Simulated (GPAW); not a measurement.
Wanted: an ASE script for a GPAW 26.7.0 run.

* Task: single point
* Functional: r2SCAN
* Potentials or basis: GPAW PAW data sets (gpaw-data 1.2.1)
* Cutoff: 650 eV
* Basis: pw
* k mesh: 6 × 6 × 6
* Occupations: fermi-dirac, width 0.05 eV
* Spin: collinear spin, ferromagnetic start
* Starting moments: [0.0, 5.0] μB
* Maxiter: 120
* Convergence: default

The structure of HoBi lies in HoBi.cif:

```cif
data_HoBi
_cell_length_a 4.40386103
_cell_length_b 4.40386103
_cell_length_c 4.40386103
_cell_angle_alpha 60.00000000
_cell_angle_beta 60.00000000
_cell_angle_gamma 60.00000000
_space_group_name_H-M_alt 'P1'
_space_group_name_Hall 'P 1'
_space_group_IT_number 1
loop_
_space_group_symop_operation_xyz
'x,y,z'
loop_
_atom_site_label
_atom_site_type_symbol
_atom_site_symmetry_multiplicity
_atom_site_Wyckoff_symbol
_atom_site_fract_x
_atom_site_fract_y
_atom_site_fract_z
_atom_site_occupancy
Bi1 Bi 1 a 0.5000000000 0.5000000000 0.5000000000 1
Ho1 Ho 1 a 0.0000000000 0.0000000000 0.0000000000 1
```

These files were run (other wordings do the same):

run.py

```python
from ase.dft.bandgap import bandgap
from ase.io import read, write
from ase.units import GPa
from gpaw import GPAW, PW

atoms = read('HoBi.cif')
atoms.set_initial_magnetic_moments([0.0, 5.0])

calc = GPAW(mode=PW(650),
            xc='MGGA_X_R2SCAN+MGGA_C_R2SCAN',
            kpts={'size': (6, 6, 6), 'gamma': True},
            occupations={'name': 'fermi-dirac', 'width': 0.05},
            nbands=33,
            maxiter=120,
            txt='gpaw.txt')
atoms.calc = calc
energy = atoms.get_potential_energy()
forces = atoms.get_forces()
stress = atoms.get_stress()
calc.write('gs.gpw')
write('result.traj', atoms)
print(f'Energy: {energy:.6f} eV')
print('Forces (eV/A):')
print(forces.round(4))
print('Stress (GPa):', (stress / GPa).round(3))
print('Moments:', calc.get_magnetic_moments().round(3))
print('Fermi level:', round(calc.get_fermi_level(), 4), 'eV')
print(f'Gap: {bandgap(calc)[0]:.4f} eV, direct: {bandgap(calc, direct=True)[0]:.4f} eV')
```

Potentials or basis: GPAW PAW data sets (gpaw-data 1.2.1), pw.

Command:

```console
$ OMP_NUM_THREADS=1 python run.py
```

Results of the run:

```
Pressure               : 3.4 GPa
Band gap on the k mesh : none (metal or under the smearing width)
Net moment             : 3.74 μB per cell
Site moments           : Bi -0.00; Ho +3.67 μB
```

Caveat: the cutoff is short for stress and forces, so pressures can be off by a GPa or more; one-centre terms of the f shell are cut off; the magnetic or orbital state may not be the lowest; the PAW data sets were made with another functional, which shifts forces and pressure a little; spin-orbit coupling is left out, which moves the levels of the heavy elements; without U or exact exchange the f levels are misplaced, which can close gaps and shift moments and volumes.

Wall time 6.5 min on 1 thread of Arm Neoverse V2, with other jobs on the host, peak memory 1.1 GiB.
